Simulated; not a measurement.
MgTePb2O6: reading a single point

```
CELL_PARAMETERS angstrom
0.00000 4.05588 4.05588
4.05588 0.00000 4.05588
4.05588 4.05588 0.00000
ATOMIC_POSITIONS crystal
O 0.73920 0.26080 0.26080
O 0.26080 0.73920 0.26080
O 0.26080 0.73920 0.73920
O 0.73920 0.26080 0.73920
O 0.26080 0.26080 0.73920
O 0.73920 0.73920 0.26080
Pb 0.25000 0.25000 0.25000
Pb 0.75000 0.75000 0.75000
Te 0.50000 0.50000 0.50000
Mg 0.00000 0.00000 0.00000
```

Level: PBE, no spin polarisation; 420 eV; 6×6×6 Γ-centred mesh; fermi-dirac occupations (width 0.1 eV); the program, fixed geometry.

What is the formation energy?

-1.41 eV an atom against the elements' usual phases (free molecules for gases, crystals otherwise, with no correction for O₂ or N₂), so it is bound against them; other compounds may still compete. Relaxing would lower it.

What do density and ELF say about some of the short contacts?

O–Te at 1.94 Å: least valence density 0.93 e/Å³ and ELF 0.39 there. O–Mg at 2.12 Å: least valence density 0.22 e/Å³ and ELF 0.04 there, a closed-shell (ionic or weak) contact. Pb–O at 2.87 Å: least valence density 0.15 e/Å³ and ELF 0.10 there, a closed-shell (ionic or weak) contact. Both are smooth PAW fields, read partly inside the augmentation spheres.

What does the stress say?

The pressure is -0.7 GPa (compression positive), so with the atoms held at these fractions the cell would first shrink.

What is the band gap?

The gap is 2.36 eV, indirect (the least direct gap found is 2.39 eV).

Which atom feels the largest force, and which way?

The largest is on O1 (and as large on other atoms): 0.31 eV/Å, components (-0.31, 0.00, 0.00). It makes 180° with the line to a nearest neighbour, Te9 at 1.94 Å, pointing away from it.

Which element gives electrons and which takes them?

Bader charges in e: Mg +1.76, Te +3.26, Pb +1.38, O -1.30. In the mean Te gives up most and O takes most.

What is the character of the valence top and the conduction bottom?

Within 0.7 eV of the edges, the states project mainly on O p (92 %) below the gap and on O p (38 %), Te s (30 %) and Mg s (12 %) above it.

Origin: a database entry at a rescaled volume. Caveats: no spin-orbit coupling, which can shift this gap by tenths of an eV.

The run behind this (10 atoms in its input) took 72 s of wall time on one thread (processor not recorded). The program was a development build.
